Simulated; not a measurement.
A 5-atom cell of BiPbO2I (I4mm) from a materials database, relaxed with r2SCAN+rVV10. It is tetragonal, I4mm (No. 107); a = 4.017 Å, c = 13.682 Å in the conventional setting, 22.08 Å³ an atom. Bi is surrounded by 4 O at 2.27 Å and 4 I at 3.57 Å; Pb is surrounded by 4 O at 2.40 Å and 4 I at 3.66 Å; I is surrounded by 4 Bi at 3.57 Å and 4 Pb at 3.66 Å; O is surrounded by 2 Bi at 2.27 Å and 2 Pb at 2.40 Å.

The axes x, y and z are those of this cell:
```
CELL_PARAMETERS angstrom
-2.00836 2.00836 6.84117
2.00836 -2.00836 6.84117
2.00836 2.00836 -6.84117
ATOMIC_POSITIONS crystal
Bi 0.33452 0.33452 0.00000
Pb 0.66019 0.66019 0.00000
I 0.99203 0.99203 0.00000
O 0.75663 0.25663 0.50000
O 0.25663 0.75663 0.50000
```

Unstrained: The PBE gap is indirect, 1.782 eV (k = (0.328, -0.328, 0.479) to Γ), below the direct gap of 2.248 eV at k = (1/2, 1/2, -0.454). r2SCAN gives an indirect gap of 2.152 eV, from k = (0.328, -0.328, 0.479) to Γ; the least direct gap is 2.615 eV at Γ. Meshes: PBE 10×10×10, r2SCAN 10×10×10. Strains are changes of length per length, and xy shears are angles. After each strain the atoms were relaxed again with r2SCAN+rVV10 in this cell and within any symmetry left, so distortions that break it or need a larger cell weren't tested; points keep the names that they have in the unstrained zone. No spin polarisation and no zero-point or thermal motion.

Task: Estimate what uniaxial -0.42 % along z, other directions held does to the gap.

Result: PBE: the gap goes from 1.782 to 1.767 eV (-0.015 eV). r2SCAN: the gap goes from 2.152 to 2.137 eV (-0.015 eV).

Task: Apply xy shear, engineering strain (angle) -5.24 %. How far does the gap move, against the unstrained cell?

Result: PBE: the gap goes from 1.782 to 1.667 eV (-0.115 eV); the edges go from (0.328, -0.328, 0.479) → Γ to (0.479, -0.482, 0.305) → Γ. r2SCAN: the gap goes from 2.152 to 2.028 eV (-0.123 eV); the edges go from (0.328, -0.328, 0.479) → Γ to (0.479, -0.482, 0.305) → Γ.

Task: For epitaxial -2.56 % in the xy plane, how far does the free direction move, and what happens to the gap?

Result: The normal strain at zero normal stress is +3.13 %, 1.22 of the in-plane strain with the sign turned. PBE: the gap goes from 1.782 to 1.831 eV (+0.049 eV); the edges go from (0.328, -0.328, 0.479) → Γ to (1/3, -1/3, 1/2) → X. r2SCAN: the gap goes from 2.152 to 2.205 eV (+0.053 eV); the edges go from (0.328, -0.328, 0.479) → Γ to (1/3, -1/3, 1/2) → X.

Spin-orbit coupling is left out; in compounds of Pb, Bi, Tl or Hg it can lower a gap by up to about 1 eV, split its edges or invert the bands.

Where an edge lies off the special points, it is a point of the mesh or the k point where a search put PBE's edge or least direct gap, reused for the other functionals, whose own edges may lie a little apart.

Coordinates of k points refer to the reciprocal vectors of the primitive cell of the runs.

Wall times with 5 atoms in the input: PBE single point (4 runs), 14 to 21 s each; r2SCAN single point (4 runs), 29 to 44 s each. They ran on 4 threads of Arm Neoverse V1. Launch command: `dft run input.yaml --threads 4 --pin off --max-ram 4608MiB --backend cpu --events-out ev --progress --plain --runs-dir out`. Each time covers all that its run computed. The hosts were shared with other jobs. The program was a development build.
